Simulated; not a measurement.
**In2O3 (R-3c): Te in place of O**

What happens around Te in place of O in In2O3 (R-3c)? The defect sits in a supercell of 40 host atoms, whose cell is held.

Program: an electronic-structure code. Level of theory: DFT PBE, scalar-relativistic, plane waves, PAW. These are calculated values, not measurements.

3 further runs of the same task are left out: 3 set aside as unsound or not needed.

### 1 The system as given

The cell holds 40 atoms (In16O23Te): a = 8.102 Å, b = 8.102 Å, c = 8.102 Å, α = 86.97°, β = 86.97°, γ = 86.97°.

The coordinates of this cell stand in the input of its own run.

The host was relaxed before at PBE: a = 5.575 Å, b = 5.575 Å, c = 14.757 Å, α = 90.00°, β = 90.00°, γ = 120.00° (conventional cell), 13.241 Å³/atom.

Places, in fractions of the supercell: Te in place of O at (0.602, 0.250, 0.398). The start keeps the symmetry of the ideal site.

Earlier runs gave the host's free energy in this supercell, -103185.851 eV, its gap, 0.96 eV.

### 2 Charge 0, atoms relaxed

input.yaml reads:

```yaml
crystal:
  lattice:
    - [-5.5752353414, -3.2188636251, 4.9190313793]
    - [5.5752353414, -3.2188636251, 4.9190313793]
    - [0.0, 6.4377272503, 4.9190313793]
  atoms:
    - { symbol: In, position: [0.6427970986, 0.6427970986, 0.6427970986] }
    - { symbol: In, position: [0.1427970986, 0.1427970986, 0.6427970986] }
    - { symbol: In, position: [0.1427970986, 0.6427970986, 0.1427970986] }
    - { symbol: In, position: [0.6427970986, 0.1427970986, 0.1427970986] }
    - { symbol: In, position: [0.8572029014, 0.8572029014, 0.8572029014] }
    - { symbol: In, position: [0.3572029014, 0.3572029014, 0.8572029014] }
    - { symbol: In, position: [0.3572029014, 0.8572029014, 0.3572029014] }
    - { symbol: In, position: [0.8572029014, 0.3572029014, 0.3572029014] }
    - { symbol: In, position: [0.3572029014, 0.3572029014, 0.3572029014] }
    - { symbol: In, position: [0.8572029014, 0.8572029014, 0.3572029014] }
    - { symbol: In, position: [0.8572029014, 0.3572029014, 0.8572029014] }
    - { symbol: In, position: [0.3572029014, 0.8572029014, 0.8572029014] }
    - { symbol: In, position: [0.1427970986, 0.1427970986, 0.1427970986] }
    - { symbol: In, position: [0.6427970986, 0.6427970986, 0.1427970986] }
    - { symbol: In, position: [0.6427970986, 0.1427970986, 0.6427970986] }
    - { symbol: In, position: [0.1427970986, 0.6427970986, 0.6427970986] }
    - { symbol: Te, position: [0.6017163991, 0.25, 0.3982836009] }
    - { symbol: O, position: [0.1017163991, 0.75, 0.3982836009] }
    - { symbol: O, position: [0.1017163991, 0.25, 0.8982836009] }
    - { symbol: O, position: [0.6017163991, 0.75, 0.8982836009] }
    - { symbol: O, position: [0.25, 0.3982836009, 0.6017163991] }
    - { symbol: O, position: [0.75, 0.8982836009, 0.6017163991] }
    - { symbol: O, position: [0.75, 0.3982836009, 0.1017163991] }
    - { symbol: O, position: [0.25, 0.8982836009, 0.1017163991] }
    - { symbol: O, position: [0.3982836009, 0.6017163991, 0.25] }
    - { symbol: O, position: [0.8982836009, 0.1017163991, 0.25] }
    - { symbol: O, position: [0.8982836009, 0.6017163991, 0.75] }
    - { symbol: O, position: [0.3982836009, 0.1017163991, 0.75] }
    - { symbol: O, position: [0.3982836009, 0.75, 0.6017163991] }
    - { symbol: O, position: [0.8982836009, 0.25, 0.6017163991] }
    - { symbol: O, position: [0.8982836009, 0.75, 0.1017163991] }
    - { symbol: O, position: [0.3982836009, 0.25, 0.1017163991] }
    - { symbol: O, position: [0.6017163991, 0.3982836009, 0.75] }
    - { symbol: O, position: [0.1017163991, 0.8982836009, 0.75] }
    - { symbol: O, position: [0.1017163991, 0.3982836009, 0.25] }
    - { symbol: O, position: [0.6017163991, 0.8982836009, 0.25] }
    - { symbol: O, position: [0.75, 0.6017163991, 0.3982836009] }
    - { symbol: O, position: [0.25, 0.1017163991, 0.3982836009] }
    - { symbol: O, position: [0.25, 0.6017163991, 0.8982836009] }
    - { symbol: O, position: [0.75, 0.1017163991, 0.8982836009] }
  host:
    lattice:
      - [2.7876176707, 1.6094318126, 4.9190313793]
      - [-2.7876176707, 1.6094318126, 4.9190313793]
      - [0.0, -3.2188636251, 4.9190313793]
    atoms:
      - { symbol: In, position: [0.6427970986, 0.6427970986, 0.6427970986] }
      - { symbol: In, position: [0.8572029014, 0.8572029014, 0.8572029014] }
      - { symbol: In, position: [0.3572029014, 0.3572029014, 0.3572029014] }
      - { symbol: In, position: [0.1427970986, 0.1427970986, 0.1427970986] }
      - { symbol: O, position: [0.0465672019, 0.75, 0.4534327981] }
      - { symbol: O, position: [0.75, 0.4534327981, 0.0465672019] }
      - { symbol: O, position: [0.4534327981, 0.0465672019, 0.75] }
      - { symbol: O, position: [0.9534327981, 0.25, 0.5465672019] }
      - { symbol: O, position: [0.5465672019, 0.9534327981, 0.25] }
      - { symbol: O, position: [0.25, 0.5465672019, 0.9534327981] }
basis:
  ecutwfc: 420
  xc_grid: 2
kpoints:
  mp_grid: { grid: [2, 2, 2], shift: [0.5, 0.5, 0.5] }
hamiltonian:
  xc: pbe
scf:
  occupations: { method: gaussian, width: 0.02 }
output:
  forces: true
  stress: false
  eigenvalues: true
  charged_corrections: { defect_position: [0.6017164, 0.25, 0.3982836] }
  write_density: true
  write_potential: true
  elf: true
  volumetric_format: npy
relax:
  adjacent_minimum: "off"
  f_tol: 0.03
  max_steps: 40
```

Started as:

```console
dft run input.yaml --threads 8 --pin off --max-ram 16384MiB --backend cpu --events-out ev --progress --plain --runs-dir out
```

The log of the run, shortened:

```text
Warning: RAYON_NUM_THREADS=8 ignored (pool sized by the plan → 8); use --threads N
[...]
Pseudopotentials: kind: paw
Pseudopotential: In, paw, valence charge 13, recommended cutoff 420 eV (normal), In.paw
Pseudopotential: Te, paw, valence charge 16, recommended cutoff 420 eV (normal), Te.paw
Pseudopotential: O, paw, valence charge 6, recommended cutoff 420 eV (normal), O.paw
Functional definition: PBE
[...]
Crystal: 40 atoms, lattice volume = 529.659 Å³
Basis set: ecut = 420 eV, 10397 PW (Γ), exchange–correlation on 120×120×120 points (8 copies of the dense FFT grid, shifted against one another)
Bands: 221, of which v1, the nominal top of the filled ones, is band 181 counted from 1 (180 counted from 0)
Symmetry: 2 space group operations
Space group: C2 (ITA 5), of the structure as read, at distance tolerance 8.1e-5 Å
k-points: 3 of 8 (time reversal used)
[...]
SCF iter   1: F=—  HF=-109586.877588 eV  |F-HF|=—  |Δ(HF+E_count)|=         —  Δρ=3.06e-3  dr2=4.22e-2  ethr=1.77e-3  ⟨swp⟩=6.0  Hψ=2781  notcnv=0  defer=55
[...]
relax step   1: F+E_penalty+E_count = -109586.87347689 eV  Δ(F+E_penalty+E_count) = +0.000e0 eV  max|allowed force component| = 1.227e1 eV/Å  Δτ_max = 0.0000 Å  (6 SCF iters, dr2 threshold 2.25e-5 eV, accepted)
[...]
relax step   3: F+E_penalty+E_count = -109592.85181369 eV  Δ(F+E_penalty+E_count) = -8.777e-1 eV  max|allowed force component| = 2.688e0 eV/Å  Δτ_max = 0.2000 Å  (7 SCF iters, dr2 threshold 1.00e-4 eV, accepted)
[...]
relax step   5: F+E_penalty+E_count = -109594.09392209 eV  Δ(F+E_penalty+E_count) = -6.559e-2 eV  max|allowed force component| = 1.749e-1 eV/Å  Δτ_max = 0.0433 Å  (6 SCF iters, dr2 threshold 6.47e-6 eV, accepted)
[...]
relax step   7: F+E_penalty+E_count = -109594.11536876 eV  Δ(F+E_penalty+E_count) = -7.832e-3 eV  max|allowed force component| = 1.401e-1 eV/Å  Δτ_max = 0.0359 Å  (5 SCF iters, dr2 threshold 6.60e-5 eV, accepted)
[...]
relax step   8: F+E_penalty+E_count = -109594.12285294 eV  Δ(F+E_penalty+E_count) = -7.484e-3 eV  max|allowed force component| = 2.113e-2 eV/Å  Δτ_max = 0.0223 Å  (7 SCF iters, dr2 threshold 1.73e-6 eV, accepted)
[...]
relax step   9: F+E_penalty+E_count = -109594.12285297 eV  Δ(F+E_penalty+E_count) = -3.474e-8 eV  max|allowed force component| = 2.112e-2 eV/Å  Δτ_max = 0.0000 Å  (2 SCF iters, accepted)
SCF converged after 2 iterations
Free energy (F): -109594.122853 eV
[...]
E sigma→0 (E₀):  -109594.122853 eV
Fermi energy:    10.773790 eV
[...]
--- Forces (eV/Å), atoms counted from 1 ---
  atom   1  In    -0.02112071    -0.00321943    -0.01270482
  atom   2  In     0.01502069    -0.01021149    -0.00582009
  atom   3  In    -0.01224359    -0.00294482     0.00159346
  atom   4  In     0.01595681     0.00464868    -0.01134144
  atom   5  In     0.00357151    -0.01207567    -0.00159346
  atom   6  In    -0.01635375     0.00790255     0.00582009
  atom   7  In     0.00777225    -0.01990078     0.01270482
  atom   8  In    -0.00395253     0.01614335     0.01134144
[...]
```

[end of part 1 of 2]

Time and hardware: 4 of the runs behind this (inputs of 10 to 40 atoms) took 3.6 s to 2.2 min of wall time each, on 8 threads of Arm Neoverse V1. Among them: PBE single point (40 atoms), 3.6 s; PBE cell relaxation (10 atoms), 18 s; PBE relaxation (40 atoms), 2.2 min. Each time covers all that its run computed. The machines were shared, and the program was a development build.
